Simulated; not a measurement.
## YPO₄: gradients before and after relaxing the atoms

Start: a COD entry.

```cif
data_YPO4
_symmetry_space_group_name_H-M 'I4_1/amd:1'
_symmetry_Int_Tables_number 141
_cell_length_a 6.8780
_cell_length_b 6.8780
_cell_length_c 6.0360
_cell_angle_alpha 90.000
_cell_angle_beta 90.000
_cell_angle_gamma 90.000
loop_
_atom_site_label
_atom_site_type_symbol
_atom_site_symmetry_multiplicity
_atom_site_Wyckoff_symbol
_atom_site_fract_x
_atom_site_fract_y
_atom_site_fract_z
Y Y 4 a 0.0000 0.5000 0.2500
P P 4 b 0.0000 0.0000 0.5000
O O 16 h 0.5000 0.3140 0.8590
```

One atom of each set is listed; the run and its k-mesh use a cell of 12 atoms with edges of 5.72, 5.72, 5.72 Å.

Method: Kohn–Sham DFT, PBE, plane waves and PAW, scalar-relativistic, 420 eV cutoff, Γ-centred 5×5×5 k-points, Fermi–Dirac smearing 0.02 eV.

The largest force at the start is 1.5 eV/Å. Relaxing the ions at fixed cell moves them by 0.136 Å at most (atom 8, O) and 0.111 Å rms. End positions:

Y (0.0000, 0.5000, 0.2500)
P (0.0000, 0.0000, 0.5000)
O (0.5000, 0.3240, 0.8396)

```tsv
site	moved (Å)	first shell before	first shell after	V_zz before (10²¹ V/m²)	η before
Y	0.000	8 O at 2.26–2.52 Å	8 O at 2.29–2.38 Å	4.04	0.00
P	0.000	4 O at 1.54 Å	4 O at 1.55 Å	1.22	0.00
O	0.136	1 P at 1.54 Å, 2 Y at 2.26–2.52 Å	1 P at 1.55 Å, 2 Y at 2.29–2.38 Å	8.89	0.51
```

(1) How do the gradients change?

Answers

(1) 

| site | V_zz after | η after | change of V_zz |
| --- | --- | --- | --- |
| Y | -2.11 | 0.00 | -6.15 |
| P | -0.71 | 0.00 | -1.93 |
| O | 9.10 | 0.17 | +0.21 |

The largest change of V_zz is on Y, from 4.04 to -2.11. In per cent, |V_zz| changes by +2 on O (all sites that start above 0.5, bar those whose gradient vanishes or changes sign or whose main axis turns by over 40°). Where |V_zz| stays above 0.1, η moves most on O, from 0.51 to 0.17. V_zz changes sign on Y (same axis), P (same axis).

Without spin–orbit coupling (the program notes it for Y) the gradients can shift by some per cent, and by up to a factor of two, as the program warns.
Before: At this cell the PBE pressure is 4 GPa (principal stresses up to 9 GPa in size), so with PBE the cell would grow if it were relaxed.

Run times: of two timed runs behind this (inputs of 12 atoms), the shorter took 14 s of wall time and the longer 44 s, on one thread of Arm Neoverse V1. Launch command: `dft run input.yaml --threads 1 --pin off --max-ram 2560MiB --backend cpu --events-out ev --progress --plain --runs-dir out`. The hosts were shared, and the program was a development build.
